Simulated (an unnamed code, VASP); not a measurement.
# FeSi in VASP and in the unnamed code

The input INCAR:

```
SYSTEM = FeSi
PREC = Accurate
ENCUT = 520
EDIFF = 1E-6
ISMEAR = 0
SIGMA = 0.1
LREAL = .False.
LASPH = .True.
NELM = 150
ALGO = Normal
ISIF = 2
LWAVE = .False.
LCHARG = .False.
ISPIN = 2
MAGMOM = 4 0
LORBIT = 11
LMAXMIX = 4
GGA = PE
NBANDS = 17
```

File KPOINTS:

```
Automatic mesh
0
Gamma
  6 8 8
  0 0 0
```

POSCAR

```
FeSi
1.0
    3.4808772428      0.0000000000      0.0000000000
    0.0000000000      1.6742062556      1.9112627512
    0.0000000000     -1.6742062556      1.9112627512
Fe Si
1 1
Direct
    0.0000000000      0.0214658462      0.0214658462
    0.5000000000      0.5800341538      0.5800341538
```

Input for the unnamed code:

```yaml
crystal:
  lattice:
    - [3.4808772428, 0.0, 0.0]
    - [0.0, 1.6742062556, 1.9112627512]
    - [0.0, -1.6742062556, 1.9112627512]
  atoms:
    - { symbol: Fe, position: [0.0, 0.0214658462, 0.0214658462], spin: 4.0 }
    - { symbol: Si, position: [0.5, 0.5800341538, 0.5800341538] }
basis:
  ecutwfc: 420
kpoints:
  mp_grid: { grid: [6, 8, 8] }
hamiltonian:
  xc: pbe
scf:
  occupations: { method: gaussian, width: 0.1 }
  lower_state_search: "off"
output:
  forces: true
  stress: true
  eigenvalues: true
  populations: true
magnetization:
  spin_polarized: true
```

Alike in both runs: task single point; functional PBE; k mesh 6 × 8 × 8; occupations gaussian, width 0.1 eV; collinear spin.

|  | VASP | unnamed code |
| --- | --- | --- |
| version | VASP 6.6.1 | unnamed code |
| potentials or method | VASP PAW PBE potentials, release 64 (Fe, Si) | scalar-relativistic, plane waves, PAW |
| plane-wave cutoff (eV) | 520 | 420 |
| valence electrons in the cell | 12 | 20 |

```tsv
	VASP	unnamed code	unnamed code less VASP
gap on the k mesh at the Fermi level (eV)	none	none	-
pressure (GPa)	-0.6	-0.7	-0.08
largest component of the traceless stress (GPa)	11.62	11.64	+0.026
rms of the force components (eV/Å)	0.079	0.074	-0.0051
net moment per atom (μB)	0.36	0.36	+0.003
size of the moment on the site where the two differ most (μB)	0.03	0.04	+0.006
```

Site moments also hang on the region over which each program counts them. Atom by atom the forces differ by 0.005 eV/Å (rms over components). A gap of «none» marks a metal or a gap that the smearing closes. The two sets of potentials don't hold the same shells in valence.

Caveats: the moment fell far below its start of 4 μB, so a state of higher moment may lie lower in energy (VASP).

Time and hardware:

|  | VASP | unnamed code |
| --- | --- | --- |
| wall time | not given | 6.4 s |
| run on | 1 core | 1 thread |
| processor | Intel Xeon 6975P-C (Granite Rapids) | not recorded |
| launch command | `mpirun -np 1 vasp_std > vasp.out` | `dft run input.yaml --threads 1 --pin off --max-ram 1331MiB --backend cpu --events-out ev --progress --plain --runs-dir out` |

Each run was timed once on a host shared with other jobs, which can slow it. A time includes anything else that the run computed. The unnamed code was a development build.
